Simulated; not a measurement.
CaCu5: how the free axis answers a strain

CaCu5, P6/mmm, a = 5.118 Å, c = 4.053 Å. The structure is a Materials Project entry; whether it is the stable form wasn't checked. The program: PBE, PAW, 420 eV, Γ-centred 12×12×10 mesh on 6 atoms, Gaussian smearing 0.10 eV; no spin polarisation. Series: biaxial strain in the a-b plane, c and atoms relaxed; x is the strain in per cent. y is the change of c in per cent of 4.053 Å.

```
x (%) y (%)
 -3.0   2.34
 -2.0      ?
 -1.0   0.82
  0.0   0.00
  1.0  -0.75
  2.0  -1.39
```

Problem. Fit y = c1 x + c2 x² to the other rows, say what c1 measures, and predict the missing y.

Solution. Least squares on the rows shown. y = −0.7383 x + 0.01559 x². With no stress along c, c1 = −2C13/C33 = -0.738. With a term in x³ added, the coefficient of x becomes -0.7978, 8 % more, which shows how far this figure hangs on the form. At x = -2.0 the fit asked for gives 1.54 %. The run gave 1.63 %, so the fit is 0.09 % too low, 2.4 % of the span of the series, against an rms of 0.04 % on the fitted rows. With a term in x³ added, a fit to the same known rows predicts 1.62 %, so most of the miss is curvature that the known rows already hold.

Cost: 6 runs of about 16 core-minutes in all, on AMD EPYC 7R43 (Zen 3) (shared hosts).